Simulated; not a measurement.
**NaBH₄ — ²³Na NMR of the central transition**

Cell: a Materials Project structure (computed, not necessarily an observed phase), taken as it stands.

```cif
data_NaBH4
_symmetry_space_group_name_H-M 'Pnma'
_symmetry_Int_Tables_number 62
_cell_length_a 7.5400
_cell_length_b 4.2730
_cell_length_c 7.0214
_cell_angle_alpha 90.000
_cell_angle_beta 90.000
_cell_angle_gamma 90.000
loop_
_atom_site_label
_atom_site_type_symbol
_atom_site_symmetry_multiplicity
_atom_site_Wyckoff_symbol
_atom_site_fract_x
_atom_site_fract_y
_atom_site_fract_z
Na Na 4 c 0.5108 0.2500 0.2516
B B 4 c 0.7734 0.2500 0.9233
H9 H 8 d 0.6805 0.5151 0.5095
H17 H 4 c 0.3360 0.2500 0.7374
H21 H 4 c 0.3900 0.7500 0.0901
```

One atom of each set is listed.

Method: Kohn–Sham DFT, r2SCAN, plane waves and PAW, scalar-relativistic, 500 eV cutoff, Γ-centred 4×7×4 k-points, Fermi–Dirac smearing 0.02 eV.

²³Na has I = 3/2 and Q = 104.0 mb (Pyykkö 2018); at 7.05 T its Larmor frequency is ν₀ = 79.4 MHz. Only the quadrupole interaction is simulated: positions count from each site's isotropic chemical shift, and J coupling is left out, as are shift anisotropy and dipolar coupling, which fast spinning averages.

**Question.** Give C_Q, η, the quadrupolar product P_Q = |C_Q|(1 + η²/3)^½, the second-order isotropic shift and the breadth of the pattern (fast magic-angle spinning) for each Na site.

**Answer.** 

| site | first shell | C_Q (MHz) | η | P_Q (MHz) | δ_QIS (ppm) | breadth (kHz) |
| --- | --- | --- | --- | --- | --- | --- |
| Na | 9 H at 2.43–2.58 Å | 0.975 | 0.03 | 0.975 | -3.77 | 0.648 |

δ_QIS = −(ν_Q²/30ν₀²)[I(I+1) − 3/4](1 + η²/3) × 10⁶ ppm with ν_Q = 3|C_Q|/[2I(2I−1)]; it falls as 1/B₀² in ppm, and the breadth as 1/B₀ in kHz.

Run time: the run behind this (24 atoms in its input) took 56 s on one thread of Arm Neoverse V2. The command was `dft run input.yaml --threads 1 --pin off --max-ram 2560MiB --backend cpu --events-out ev --progress --plain --runs-dir out`. The host was shared, so the time is rough. The program was a development build.
